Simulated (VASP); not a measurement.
Crystal: Be2B.

```
Be B
1.0
     0.00000    2.28451    2.28451
     2.28451    0.00000    2.28451
     2.28451    2.28451    0.00000
Be B
2 1
Direct
  0.25000 0.25000 0.25000
  0.75000 0.75000 0.75000
  0.00000 0.00000 0.00000
```

* Program: VASP 6.6.1
* Task: relaxation of cell and atoms
* Functional: LDA
* Potentials or basis: VASP PAW LDA potentials, release 64 (Be, B)
* Cutoff: 600 eV
* k mesh: 16 × 16 × 16
* Occupations: gaussian, width 0.1 eV
* Spin: no spin polarisation

At the start: pressure -5.7 GPa; volume 7.95 Å³/atom.

Question: Where does the relaxation end?

Answer: Over 3 steps the energy falls by 5.5 meV/atom and the volume is 7.64 Å³/atom (-3.8 %); space group Fm-3m (No. 225, to 0.05 Å).

Step by step:
| step | energy change (eV) | largest force (eV/Å) | pressure (GPa) | volume (Å³) |
| --- | --- | --- | --- | --- |
| 1 | 0.0000 | 0.0000 | -5.67 | 23.85 |
| 2 | -0.0166 | 0.0000 | 0.32 | 22.89 |
| 3 | -0.0166 | 0.0000 | 0.00 | 22.93 |

Final structure:
```
Be B
1.0
     0.00000    2.25500    2.25500
     2.25500    0.00000    2.25500
     2.25500    2.25500    0.00000
Be B
2 1
Direct
  0.25000 0.25000 0.25000
  0.75000 0.75000 0.75000
  0.00000 0.00000 0.00000
```

The LDA cell relaxation behind this (3 atoms in its input) took 47 s on one MPI rank of Intel Xeon Platinum 8259CL (Skylake/Cascade Lake). The command was `mpirun -np 1 vasp_std > vasp.out`. The host was shared, so the time is rough.
